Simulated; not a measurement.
## Be2C, one cell by several methods

```xyz
3
Lattice="0.0000 2.1650 2.1650 2.1650 0.0000 2.1650 2.1650 2.1650 0.0000" Properties=species:S:1:pos:R:3 pbc="T T T"
Be    1.0825    1.0825    1.0825
Be    3.2475    3.2475    3.2475
C     0.0000    0.0000    0.0000
```

Atoms are numbered in the order listed.

The cell is COD entry 9009053, as deposited and not checked against the literature; nothing was relaxed.

Levels of theory: DFT, PBE, PAW with the program's default frozen-core files, scalar-relativistic; DFT, PBE, all-electron PAW with datasets made for the crystal, scalar-relativistic; DFT, PBE, all-electron LAPW, scalar-relativistic.

For PAW: a Γ-centred 14×14×14 k mesh, Fermi–Dirac smearing of 0.08 eV, cutoff 420 eV, no spin polarisation. The crystal-made all-electron datasets (AE datasets) take a cutoff of 340 eV at this cell. LAPW targets a basis error of 0.5 meV/atom. The runs share mesh, smearing and spin set-up. Plane-wave (PAW) pressures include the program's estimate of the Pulay term.

Stress and pressure are positive in compression.

Levels count from the top of the valence band.

```
                      quantity     PAW  AE datasets    LAPW
                pressure (GPa)   -0.21        -0.33   -0.32
                 band gap (eV)   1.170        1.169   1.168
highest filled level at L (eV)  -1.828       -1.829  -1.829
  lowest empty level at L (eV)   5.016        5.012   5.012
highest filled level at X (eV)  -4.723       -4.724  -4.724
  lowest empty level at X (eV)   1.170        1.169   1.168
highest filled level at U (eV)  -3.983       -3.984  -3.984
  lowest empty level at U (eV)   3.306        3.305   3.305
```

PAW's pressure differs from the LAPW value by +0.10 GPa.

Timing: 3 timed runs behind this (inputs of 3 atoms) took 6.1 to 19 s of wall time each, on one thread of Arm Neoverse V2. Launch command: `dft run input.yaml --threads 1 --pin off --max-ram 4096MiB --backend cpu --events-out ev --progress --plain --runs-dir out`. The hosts were shared, and the program was a development build.
